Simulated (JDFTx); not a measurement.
**Ti2O under changes of volume**

One of the cells (11.596 Å³/atom); the others are scaled copies at fixed shape and fractional positions:

```xyz
3
Lattice="2.9194 0.0000 0.0000 -1.4597 2.5283 0.0000 0.0000 0.0000 4.7130" Properties=species:S:1:pos:R:3 pbc="T T T"
Ti    0.0000    1.6855    3.3993
Ti    1.4597    0.8428    1.3137
O     0.0000    0.0000    0.0000
```

* Program: JDFTx 1.7.0 (patched build)
* Functional: PBE
* Potentials or basis: PseudoDojo-SR-PBE-0.5-standard with smoothed tails
* Cutoff: 1143 eV
* Density cutoff: 9143 eV
* k mesh: 10 × 10 × 6
* Occupations: fermi-dirac, width 0.05 eV
* Spin: no spin polarisation

```tsv
volume (Å³/atom)	energy over the lowest point (meV/atom)	pressure (GPa)	largest force (eV/Å)
10.900	107.52	27.7	1.162
11.132	71.66	21.8	1.157
11.364	43.94	16.5	1.146
11.596	?	?	?
11.828	9.87	7.3	1.116
12.059	2.20	3.3	1.098
12.291	0.00	-0.3	1.076
```

Question: What does the run at 11.596 Å³/atom give?

Answer: Energy over the lowest point 23.57 meV/atom; pressure 11.7 GPa; largest force 1.132 eV/Å.

Worked out: A Birch-Murnaghan fit of order 3 (a polynomial in V^(-2/3)) to the other rows has its minimum at 12.27 Å³/atom with B0 = V·E''(V) = 183 GPa and B' = 4.1 at fixed shape and positions, which overstates the stiffness. It gives 23.57 meV/atom at 11.596 Å³/atom, against the run's 23.57, and -dE/dV = 11.7 GPa, against 11.7.

Energies are extrapolated to zero smearing.

Caveats: forces of over 1 eV/Å show positions far from the minimum, so gaps and moduli don't describe the material at rest.

Time and hardware: 7 timed runs behind this (PBE equation of state; inputs of 3 atoms) needed 4.6 to 9 min of wall time each (median 7.9 min), on one thread of Arm Neoverse V1. Launch command: `jdftx -c 1 -i Ti2O.in -o Ti2O.out`. The hosts were shared with other jobs, which can slow a run.
